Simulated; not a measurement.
Crystal: ZrO2.

```xyz
3
Lattice="0.0000 2.5451 2.5451 2.5451 0.0000 2.5451 2.5451 2.5451 0.0000" Properties=species:S:1:pos:R:3 pbc="T T T"
Zr    0.0000    0.0000    0.0000
O     3.8176    3.8176    3.8176
O     1.2725    1.2725    1.2725
```

Measurements of this composition are mostly on another form, of space group No. 14.

```yaml
Program: an electronic-structure code
Task: single point
Functional: PBE
Potentials_or_basis: built-in PAW
Cutoff: "420 eV (not typed: the program's choice for these potentials)"
k_mesh: 9 × 9 × 9
Occupations: fermi-dirac, width 0.05 eV
Spin: no spin polarisation
```

On this cell: pressure 3.7 GPa; largest force zero by symmetry; band gap on the k mesh 3.41 eV, indirect (least direct gap 3.89 eV).

The same run follows on a disturbed copy (atoms moved at random, drawn with an rms of 0.05 Å):

```
CELL_PARAMETERS angstrom
0.00000 2.54507 2.54507
2.54507 0.00000 2.54507
2.54507 2.54507 0.00000
ATOMIC_POSITIONS crystal
Zr 0.98815 0.99609 0.01853
O 0.75562 0.75533 0.73416
O 0.25432 0.26090 0.23340
```

What does the disturbed cell give?

The energy moves by +9.7 meV/atom; pressure 4.9 GPa; largest force 0.560 eV/Å; band gap on the k mesh 3.48 eV, indirect (least direct gap 3.92 eV).

Forces in eV/Å, atoms in the order of the input:
```
Zr  -0.295 -0.254  0.402
O    0.330  0.164 -0.154
O   -0.034  0.090 -0.247
```

Stress tensor (GPa, compression positive):
```
 4.86  0.05 -0.47
 0.05  4.87 -0.92
-0.47 -0.92  4.83
```

Caveats: odd divisions of the mesh miss points on the zone boundary, where band edges often lie, so the gap on the mesh can be too wide.

A k mesh can miss the band edges.

Time and hardware: of two timed runs behind this (PBE single point; inputs of 3 atoms), the shorter took 0.96 s of wall time and the longer 19 s, on one thread of Intel Xeon at 2.3 GHz. Launch command: `dft run input.yaml --threads 1 --pin off --max-ram 3584MiB --backend cpu --events-out ev --progress --plain --runs-dir out`. The hosts were shared, and the program was a development build.
